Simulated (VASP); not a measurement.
Crystal: Cs2InAgCl6.

```
Cs In Ag Cl
1.0
     0.00000    5.23450    5.23450
     5.23450    0.00000    5.23450
     5.23450    5.23450    0.00000
Cs In Ag Cl
2 1 1 6
Direct
  0.75000 0.75000 0.75000
  0.25000 0.25000 0.25000
  0.00000 0.00000 0.00000
  0.50000 0.50000 0.50000
  0.76021 0.76021 0.23979
  0.23979 0.23979 0.76021
  0.76021 0.23979 0.76021
  0.23979 0.76021 0.76021
  0.23979 0.76021 0.23979
  0.76021 0.23979 0.23979
```

Base run:

- Program: VASP 6.6.1
- Functional: PBEsol
- Potentials or basis: VASP PAW PBE potentials, release 64 (Cs_sv, In_d, Ag, Cl)
- Cutoff: 520 eV
- k mesh: 4 × 4 × 4
- Occupations: fermi-dirac, width 0.05 eV
- Spin: no spin polarisation
- Hubbard terms: Ag d U = 3 eV

Its results: band gap on the k mesh 1.47 eV, direct; pressure -0.3 GPa; largest force 0.292 eV/Å.

Task: The run is repeated on the same cell with these changes: hubbard terms from Ag d U = 3 eV to none. What comes out?

Result: Band gap on the k mesh 1.04 eV, direct; pressure -0.3 GPa; largest force 0.326 eV/Å.

The U term pushes filled and empty states of the shell apart.

Caveats: the PAW data sets were made with another functional, which shifts forces and pressure a little; spin-orbit coupling is left out, which moves the levels of the heavy elements.

Wall times with 10 atoms in the input: PBEsol single point, 3.5 min; PBEsol+U single point, 3.6 min. They ran on one MPI rank of Intel Xeon Platinum 8488C (Sapphire Rapids). Launch command: `mpirun -np 1 vasp_std > vasp.out`. Each time covers all that its run computed. The hosts were shared, so the times are rough.
